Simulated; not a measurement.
**ScCu under pressure: fit and missing row**

ScCu, Pm-3m, a = 3.209 Å. The structure is a COD entry; whether it is the stable form wasn't checked. The program: PBEsol, PAW, 420 eV, Γ-centred 14×14×14 mesh on 2 atoms, Gaussian smearing 0.10 eV; no spin polarisation. Cell and atoms are relaxed at each pressure, and no other structure is tried, so the rows at high pressure may lie past a change of phase.

| V (Å³/atom) | P (GPa) |
| --- | --- |
| 12.933 | 39.98 |
| 14.242 | 20.00 |
| ? | 10.00 |
| 15.792 | 4.95 |
| 16.213 | 1.97 |
| 16.529 | 0.00 |
| 16.882 | -2.00 |

Problem. Take V0 = 16.529 Å³/atom, fit the third-order Birch–Murnaghan form to the other rows, and predict the missing volume.

Solution. With the Eulerian strain f = ½[(V0/V)^(2/3) − 1] and y = P/[3f(1 + 2f)^(5/2)], the form is the line y = B0 + 1.5 B0 (B0′ − 4) f. Rows (f, y): 0.08885, 99.7; 0.05219, 99.7; 0.01544, 99.0; 0.00648, 98.1; -0.00699, 98.8. Means f = 0.03119, y = 99.060; Σ(Δf)² = 0.006082, ΣΔfΔy = 0.08494; the slope is their ratio. y = 98.62 + 13.97 f GPa, so B0 = 98.6 GPa and B0′ = 4 + 2 × (13.97)/(3 × 98.62) = 4.09. P = 10.00 GPa is met at f = 0.02921 (y = 99.03), so V = V0 (1 + 2f)^(−3/2) = 15.180 Å³/atom. The run gave 15.183 Å³/atom, so the fit is 0.003 Å³/atom too low, within the rms miss on the fitted rows (0.003 Å³/atom).

Timing: 7 of the runs behind this (inputs of 2 atoms) took 8.1 to 15 s of wall time each (median 13 s), on 1 to 2 threads of Intel Xeon Platinum 8259CL (Skylake/Cascade Lake), where recorded. Among them: PBEsol cell relaxation, 13 s on 2 threads. Some hosts were shared, and the program was a development build.
